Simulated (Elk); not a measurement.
## Bands of TbTe

```
Tb Te
1.0
     0.00000    3.08291    3.08291
     3.08291    0.00000    3.08291
     3.08291    3.08291    0.00000
Tb Te
1 1
Direct
  0.00000 0.00000 0.00000
  0.50000 0.50000 0.50000
```

Atoms are numbered in the order listed.

The cell is the one relaxed in the Materials Project (mp-1176), not relaxed further here; entries there can be hypothetical.

Semilocal functionals without a Hubbard term describe localised f shells poorly; where the shell is localised, the real material differs.

Runs of this kind can end on a higher state of the open shell or of the magnetic order, so this needn't be the ground state of the method.

No spin–orbit coupling, which matters for the heavy atoms here.

Theory: DFT, PBE, all-electron APW+lo, Dirac cores, scalar-relativistic bands (Elk 11.2.3 with local patches).

Settings: a Γ-centred 9×9×9 k mesh, Fermi–Dirac smearing of 0.0272 eV, R·Kmax = 8 on the mean sphere radius, lmax = 10, spin-polarised from start moments Tb1 up, ending with a cell moment of 5.50 μB; no run of a second program bears this one out, and levels, gaps and moments can depend on Elk's basis and start.

Points in fractions of the reciprocal vectors of this cell: Γ (0, 0, 0), X (0.5, 0, 0.5), U (0.625, 0.25, 0.625), K (0.375, 0.375, 0.75), L (0.5, 0.5, 0.5), W (0.5, 0.25, 0.75). The path joins them by straight lines in the order Γ–X–U–K–Γ–L–W–X; legs that retrace an earlier one aren't tabulated. Energies are in eV from the Fermi level.

(1) List the spin-down levels at L between -5 and 5 eV.

(2) List the spin-up levels at U between -5 and 5 eV.

(3) List the spin-up levels at W between -5 and 5 eV.

(4) What is the band gap?

Answers

(1) -3.73 (×2), -0.07, -0.04, 0.09, 0.33, 0.55, 0.57, 0.83, 2.48, 3.10, 3.14, 3.15.

(2) -4.60, -4.43, -4.01, -3.87, -3.82, -3.82, -3.64, -3.44, -3.38, -3.09, -0.03, 2.65, 2.79, 3.05, 3.34, 4.52.

(3) -4.40, -4.25 (×2), -3.87, -3.84, -3.82, -3.80, -3.42, -3.41, -3.29, 1.34 (×2), 1.90, 3.37, 3.39.

(4) none: bands cross the Fermi level, a metal.

Time and hardware: the Elk run behind this (2 atoms in its input) took 5.1 min of wall time on one thread (processor not recorded).
